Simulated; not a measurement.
## Ti-49 nuclear quadrupole resonance in ThTi₂O₆

Cell: a COD entry, its atoms then relaxed with PBE in this cell.

Space group C2/c (No. 15); a = 10.8080, b = 8.5800, c = 5.1960 Å, β = 115.25°.

```csv
site,Wyckoff,site symmetry,x,y,z
Th,4e,2,0.5000,0.6884,0.7500
Ti,8f,1,0.7295,0.9181,0.4381
O7,8f,1,0.6381,0.0901,0.5288
O11,8f,1,0.6396,0.7581,0.5312
O15,8f,1,0.1364,0.9590,0.6541
```

One atom of each set is listed; the run and its k-mesh use a cell of 18 atoms with edges of 6.90, 6.90, 5.20 Å.

Level of theory: DFT, PBE, plane waves and PAW, scalar-relativistic, 420 eV cutoff, Γ-centred 4×4×5 k-points, Fermi–Dirac smearing 0.02 eV.

Ti-49: I = 7/2, Q = 247.0 mb (year-2017 value). Static lattice, zero field.

**Question.** At which frequencies do the Ti-49 NQR lines lie?

**Answer.** For I = 7/2 and η = 0 the lines are |C_Q|/14 times 1, 2 and 3; η shifts the lowest up most. At large η the states mix, and weaker lines appear at sums of the main ones; lines under 5 % of the strongest are left out.

```
site  atoms  V_zz (10²¹ V/m²)  C_Q (MHz)     η  line frequencies (MHz)
  Ti      4             -2.95      -17.6  0.80  2.30, 2.88, 3.52, 5.17
```

**Question.** And for ⁴⁷Ti (I = 5/2, Q = 302.0 mb) on Ti?

**Answer.** C_Q scales with Q to -21.6 MHz, with lines at 4.99, 5.89, 10.9 MHz.

Time and hardware: a run of the calculation behind this (18 atoms in its input) took 90 s on one thread of Intel Xeon 6975P-C (Granite Rapids). The command was `dft run input.yaml --threads 1 --pin off --max-ram 3072MiB --backend cpu --events-out ev --progress --plain --runs-dir out`. The host was shared with other jobs. The program was a development build.
